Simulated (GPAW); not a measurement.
Runs of GPAW 26.7.0 on KBr. Symmetry: Fm-3m, No. 225, cubic system. Conventional cell: a = 6.600 Å, b = 6.600 Å, c = 6.600 Å, α = 90.00°, β = 90.00°, γ = 90.00°. Br (site symmetry m-3m) is surrounded by 6 K at 3.30 Å. Around K (site symmetry m-3m) lie 6 Br at 3.30 Å. 

```csv
task,level,potentials or basis,cell,k mesh,cutoff (eV),smearing,k mesh for the DOS,dos width,convergence,optimizer,fmax,grid spacing,gap on the mesh (eV),pressure (GPa)
density of states,SOGGA,"PAW data sets generated in the run's folder for this functional, fd",as given,7 × 7 × 7,-,fermi-dirac 0.05 eV,10 × 10 × 10,0.1 eV,-,-,-,0.16 Å,4.25,-
single point,TB-mBJ,"GPAW PAW data sets for LDA (gpaw-data 1.2.1), pw",as given,7 × 7 × 7,600,fermi-dirac 0.05 eV,-,-,-,-,-,-,6.99,-
relaxation of cell and atoms,OLYP+D3,"PAW data sets generated in the run's folder for this functional, pw",relaxed,7 × 7 × 7,600,fermi-dirac 0.05 eV,-,-,density=1e-05 forces=0.0001,LBFGS,0.02 eV/Å,-,(a),0.0
single point,PBE,"GPAW PAW data sets (gpaw-data 1.2.1), pw",as given,6 × 6 × 6,500,fermi-dirac 0.01 eV,-,-,-,-,-,-,4.44,(b)
single point,PBE,"GPAW PAW data sets (gpaw-data 1.2.1), pw",as given,7 × 7 × 7,600,fermi-dirac 0.05 eV,-,-,-,-,-,-,4.44,0.7
```

Alike in all rows: no spin polarisation.

Task: Fill in the values left out.

Result: (a) 4.95; (b) 0.6.

Caveats: an odd mesh through Γ misses points on the zone boundary, where band edges often lie (some runs); the real-space grid adds noise to forces (some runs); a model potential gives levels but no total energy (some runs); the PAW data sets were made with another functional, which shifts forces and pressure a little (some runs); the real-space grid changes only in steps as the cell moves (some runs); the cutoff is short for stress and forces, so pressures can be off by a GPa or more (some runs).

A k mesh can miss the band edges, and the runs leave out spin-orbit coupling on Br.

Time and hardware: 5 timed runs behind this (inputs of 2 atoms) needed 9 s to 2.6 min of wall time each (median 49 s), on one thread of various Arm Neoverse and Intel Xeon processors. For example: PBE single point (2 runs), 9 to 9.2 s each; OLYP+D3 cell relaxation, 49 s; TB-mBJ single point, 71 s. Each time covers all that its run computed. The hosts were shared with other jobs, which can slow a run.
